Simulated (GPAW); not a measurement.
Runs of GPAW 26.7.0 on HfS2. It takes space group P-3m1 (No. 164, trigonal). Conventional cell: a = 3.640 Å, b = 3.640 Å, c = 6.056 Å, α = 90.00°, β = 90.00°, γ = 120.00°. Hf (site symmetry -3m) is surrounded by 6 S at 2.54 Å. Around S (site symmetry 3m) lie 3 Hf at 2.54 Å. The cell is a database's computed one.

```csv
task,level,potentials or basis,cell,k mesh,maxiter,k mesh for the Wannier functions,wannier start,wannier functional,wannier space,other keys,gap on the mesh (eV),pressure (GPa),largest force (eV/Å)
Wannier functions,PBEsol,"PAW data sets generated in the run's folder for this functional, pw",as given,8 × 8 × 5,150,4 × 4 × 4,random,var,filled bands,-,1.12,(b),0.02
relaxation of cell and atoms,PBE,"GPAW PAW data sets (gpaw-data 1.2.1), pw",relaxed,6 × 6 × 3,150,-,-,-,-,-,1.28,0.1,0.01
electron localisation function,PBEint,"PAW data sets generated in the run's folder for this functional, pw",as given,8 × 8 × 5,150,-,-,-,-,-,1.16,-0.1,(c)
Wannier functions,mBEEF,"GPAW PAW data sets (gpaw-data 1.2.1), pw",as given,8 × 8 × 5,100,4 × 4 × 4,scdm,var,filled bands,"several, not listed",1.65,0.1,(a)
```

Alike in all rows: no spin polarisation; cutoff (eV) 600; smearing fermi-dirac 0.05 eV.

**Question.** Fill in the values left out.

**Answer.** (a) 0.20; (b) -1.3; (c) 0.09.

Caveats: spin-orbit coupling is left out, which moves the levels of the heavy elements; an odd mesh through Γ misses points on the zone boundary, where band edges often lie; this functional lacks dispersion, which binds the layers, so the pressure and a relaxed spacing across them are unreliable (some runs); the real-space grid changes only in steps as the cell moves (some runs); the PAW data sets were made with another functional, which shifts forces and pressure a little (some runs).

A k mesh can miss the band edges, and the runs leave out spin-orbit coupling on Hf.

Cost: 4 timed runs behind this (inputs of 3 atoms) took 38 s to 4.6 min of wall time each, on one thread of various AMD EPYC and Arm Neoverse processors. Among them: PBE cell relaxation, 4.6 min. The hosts were shared, so the times are rough.
